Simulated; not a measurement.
Runs of the program on HfS2. The structure is trigonal, space group P-3m1 (No. 164). The conventional cell has a = 3.640 Å, b = 3.640 Å, c = 6.056 Å, α = 90.00°, β = 90.00°, γ = 120.00°. Hf (site symmetry -3m) is surrounded by 6 S at 2.54 Å. S (site symmetry 3m) has 3 Hf at 2.54 Å as nearest neighbours. The cell is a database's computed one.

| task | level | potentials or basis | k mesh | cutoff (eV) | phonons | basis error allowed | gap on the mesh (eV) | V0 of scaled cells (Å³/atom) | B0 (GPa) |
| --- | --- | --- | --- | --- | --- | --- | --- | --- | --- |
| equation of state | LDA | all-electron LAPW, scalar-relativistic | 8 × 8 × 5 | - | - | 0.002 eV/atom | - | (a) | 103 |
| elastic constants | PBE | all-electron LAPW, scalar-relativistic | 6 × 6 × 4 | 252 | - | 0.002 eV/atom | 1.21 | - | - |
| equation of state | PBEsol | all-electron LAPW, scalar-relativistic | 8 × 8 × 5 | - | - | 0.002 eV/atom | - | 22.81 | 97 |
| equation of state | r2SCAN | all-electron LAPW, scalar-relativistic | 8 × 8 × 5 | - | - | 0.002 eV/atom | - | (b) | 98 |
| phonons | PBEsol | all-electron PAW datasets made for the crystal | 8 × 8 × 5 | 430 | method dfpt | - | 1.11 | - | - |

Alike in all rows: no spin polarisation; cell as given; smearing fermi-dirac 0.05 eV.

Question: Fill in the values left out.

Answer: (a) 22.23; (b) 23.33.

Caveats: the cell was scaled at fixed shape and fractional positions, which overstates the stiffness of a crystal with free parameters, most of all of layers and chains (some runs); this functional lacks dispersion, which binds the layers, so the pressure and a relaxed spacing across them are unreliable (some runs); spin-orbit coupling is left out, which moves the levels of the heavy elements (some runs); the program warned that the printed levels may be off, so bands, gaps and densities of states are rough (some runs); an odd mesh through Γ misses points on the zone boundary, where band edges often lie (some runs).

A k mesh can miss the band edges, and the runs leave out spin-orbit coupling on Hf.

The runs don't all hold the same shells in valence.

Wall time of the runs: LDA equation of state (3 atoms), 26 s; PBEsol equation of state (3 atoms), 27 s; r2SCAN equation of state (3 atoms), 34 s; PBE elastic-constant run (3 atoms), 80 s; PBEsol phonon run, 6.1 min. They ran on 2 threads of AMD EPYC 9R45 (Zen 5) or Arm Neoverse V1. Launch command of the longest: `dft run input.yaml --threads 2 --pin off --max-ram 6144MiB --backend cpu --events-out ev --progress --plain --runs-dir out`. The times give a sense of scale, and aren't a controlled comparison. The hosts were shared, and the program was a development build.
